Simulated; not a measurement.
Structure: Al2O3 (R3m) from a database structure, at its r2SCAN minimum. Space group R3m (No. 160), trigonal; conventional cell a = 3.003 Å, c = 17.340 Å, 9.03 Å³ an atom. Around Al lie 6 O at 1.96–1.98 Å; around Al lie 5 O at 1.73–1.96 Å; around O lie 3 Al at 1.73 Å; around O lie 4 Al at 1.93–1.98 Å; around O lie 4 Al at 1.96 Å.

```cif
data_structure
_symmetry_space_group_name_H-M 'R3m:H'
_symmetry_Int_Tables_number 160
_cell_length_a 3.0027
_cell_length_b 3.0027
_cell_length_c 17.3398
_cell_angle_alpha 90.000
_cell_angle_beta 90.000
_cell_angle_gamma 120.000
_cell_volume 135.39
loop_
_atom_site_label
_atom_site_type_symbol
_atom_site_symmetry_multiplicity
_atom_site_Wyckoff_symbol
_atom_site_fract_x
_atom_site_fract_y
_atom_site_fract_z
_atom_site_occupancy
Al1 Al 3 a 0.00000 0.00000 0.19305 1
Al2 Al 3 a 0.66667 0.33333 0.02665 1
O1 O 3 a 0.00000 0.00000 0.02806 1
O2 O 3 a 0.33333 0.66667 0.24880 1
O3 O 3 a 0.66667 0.33333 0.13978 1
```

4 runs of the program on this cell differ in the functional (and in the settings that go with it). Levels are in eV from each run's valence top; v1 is the last filled band, c1 the first empty one.

Run A, mean stress -0.8 GPa (compression positive):
```tsv
point	v2	v1	c1	c2
Γ	-1.00	0.00	6.78	10.35
T	-1.07	-1.07	8.30	9.06
H₂	-1.53	-0.94	10.79	12.61
L	-1.15	-0.98	9.55	10.78
```

Run B, mean stress -0.8 GPa (compression positive):
```tsv
point	v2	v1	c1	c2
Γ	-1.00	0.00	6.04	9.58
T	-1.06	-1.06	7.54	8.30
H₂	-1.52	-0.93	10.02	11.85
L	-1.14	-0.98	8.78	10.02
```

Run C, mean stress +7.0 GPa (compression positive):
```tsv
point	v2	v1	c1	c2
Γ	-1.00	0.00	4.28	7.72
T	-1.06	-1.06	5.76	6.47
H₂	-1.45	-0.88	8.12	10.02
L	-1.13	-0.90	6.96	8.15
```

Run D, mean stress 0.0 GPa (compression positive):
```tsv
point	v2	v1	c1	c2
Γ	-1.01	0.00	5.07	8.60
T	-1.07	-1.07	6.51	7.31
H₂	-1.48	-0.90	8.93	10.86
L	-1.15	-0.92	7.78	9.06
```

**Question.** Match the runs to PBE, r2SCAN, HSE06, PBE0.

**Answer.** A is PBE0, B is HSE06, C is PBE, D is r2SCAN. In order of the gap: PBE 4.28, r2SCAN 5.07, HSE06 6.04, PBE0 6.78 eV. The stress vanishes for r2SCAN, which relaxed the cell.

(Simulation; spin polarisation is off.)

The stress of a hybrid is loosely converged in these runs.

Wall time of the runs with 5 atoms in the input: PBE band structure, 1.6 s; r2SCAN single point, 3 s; PBE relaxation, 4.3 s; r2SCAN relaxation, 8.7 s; HSE06 single point, 20 s; PBE0 single point, 22 s. They ran on 4 threads of Intel Xeon 6975P-C (Granite Rapids). Launch command: `dft run input.yaml --threads 4 --pin off --max-ram 6451MiB --backend cpu --events-out ev --progress --plain --runs-dir out`. The times give a sense of scale, and aren't a controlled comparison. The hosts were shared, and the program was a development build.
